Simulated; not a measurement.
Space group Fm-3m (No. 225). a = 6.117 Å, b = 6.117 Å, c = 6.117 Å, α = 90.00°, β = 90.00°, γ = 90.00°
```tsv
atom	site	symmetry	x	y	z
Y	4b	m-3m	0.5000	0.0000	0.0000
Sb	4a	m-3m	0.0000	0.0000	0.0000
```

Equation of state of this YSb structure (not necessarily the ground state), with shape and atoms relaxed at each volume where symmetry leaves them free. It has no gap at any of these volumes. All numbers below come from DFT PBEsol, scalar-relativistic, plane waves, PAW.

Cutoff 420 eV; k points 12×12×12 on the computed 2-atom cell (Γ-centred); Gaussian smearing, width 0.10 eV; no spin polarisation.

```tsv
V (Å³/atom)	E − E(largest V) (meV/atom)	P (GPa)
25.178	54.22	10.80
26.036	5.54	7.45
26.894	-26.55	4.59
27.753	-44.38	2.12
28.611	-49.95	0.00
29.469	-44.95	-1.83
30.328	-30.84	-3.40
31.472	0.00	-5.16
```

**Question.** Fit a third-order Birch–Murnaghan equation to E(V).

**Answer.** V0 = 28.61 Å³/atom, B0 = 66 GPa, B0' = 4.0.

Spin-orbit coupling is left out, which matters for the bands of heavy elements.

Wall times with 2 atoms in the input, where recorded: PBEsol single point (7 runs), 2.9 to 3.7 s each; PBEsol cell relaxation, 16 s. They ran on one thread of Arm Neoverse V2. The times give a sense of scale, and aren't a controlled comparison. The hosts were shared, so the times are rough. The program was a development build.
